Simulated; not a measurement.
## AlFe: Berry curvature against the Fermi level (computed with an electronic-structure code)

Space group Pm-3m (No. 221), 2 atoms in the cell of the first input below: a = 2.910 Å, b = 2.910 Å, c = 2.910 Å, α = 90.00°, β = 90.00°, γ = 90.00°.

The structure is a measured one, not always of the ambient phase, taken without relaxation (pressure -5.9 GPa with this functional, without spin–orbit coupling). Functional: PBE.

Spin up, the majority, lies along +z, so the magnetisation points along −z and signs are opposite to those quoted for a magnetisation along +z. Input of the Wannier step:

```yaml
crystal:
  lattice:
    - [2.9100011415, 0.0, 0.0]
    - [0.0, 2.9100011415, 0.0]
    - [0.0, 0.0, 2.9100011415]
  atoms:
    - { symbol: Al, position: [0.0, 0.0, 0.0] }
    - { symbol: Fe, position: [0.5, 0.5, 0.5], spin: 0.83, spin_axis: [0.0, 0.0, 1.0] }
  symmetry: { detect: false, analysis: as_solved }
basis:
  ecutwfc: 420
  ecutrho_ratio: 4
kpoints:
  mp_grid: { grid: [8, 8, 8] }
hamiltonian:
  xc: pbe
scf:
  occupations: { method: gaussian, width: 0.05 }
  lower_state_search: "off"
  n_extra_bands: 42
output:
  forces: true
  stress: true
  eigenvalues: true
  populations: true
  wannier:
    kmesh: [6, 6, 6]
    projections:
      - { site: 0, l: s, shell: 3 }
      - { site: 0, l: p, shell: 3 }
      - { site: 1, l: s, shell: 4 }
      - { site: 1, l: p, shell: 4 }
      - { site: 1, l: d, shell: 3 }
    minimise: true
    stability_check: false
    conv_tol: 1.0e-06
    disentanglement:
      window: [0.008, 56.508]
      frozen_window: [4.508, 15.008]
      conv_tol: 1.0e-08
    ahc:
      kmesh: [24, 24, 24]
      sigma_tolerance_s_per_cm: 15.0
      fermi_levels: [13.3076, 13.4076, 13.5076, 13.6076, 13.7076]
magnetization:
  noncollinear: true
  spin_orbit: true
checkpoint:
  read: start.run
  write: ck
  compress: false
  write_wavefunctions: false
  write_every: 100000
```

```bash
dft run input.yaml --threads 8 --pin off --max-ram 15360MiB --backend cpu --events-out ev --progress --plain --runs-dir out
```

start.run is the saved state of an earlier run of the same cell.

Time: 3.6 min on 8 threads of Intel(R) Xeon(R) Processor @ 2.50GHz (Skylake/Cascade Lake), with other jobs on the host, peak memory 1.7 GiB.

**Question.** How large is σ_xy nearest the Fermi level, and how far do rigid shifts from -0.22 to 0.18 eV move it?

**Answer.** 321 S/cm (the program's sign) at -0.019 eV from this run's Fermi level; over the shifts it runs from -556 to 470 S/cm.

```tsv
shift (eV)	σ_yz	σ_zx	σ_xy (S/cm)	larger of the sampling and near-crossing errors
-0.219	2	-1	-448	15
-0.119	14	-14	-556	14
-0.019	3	-9	321	15
0.081	2	-19	470	15
0.181	10	0	366	15
```

Cell spin moment 0.75 μB in this run and 0.75 μB in the scalar-relativistic run on the 12×12×12 mesh. σ changes sign with the magnetisation. Symmetry was switched off, so components that the crystal's symmetry forbids show the noise of the model.

Caveats: coarse Wannier mesh, not compared with a finer one; parallel moments were imposed and no other order was compared; the order found in nature may be another, or none; the ferromagnetic state is metallic at this level, and the k-mesh was not tested.
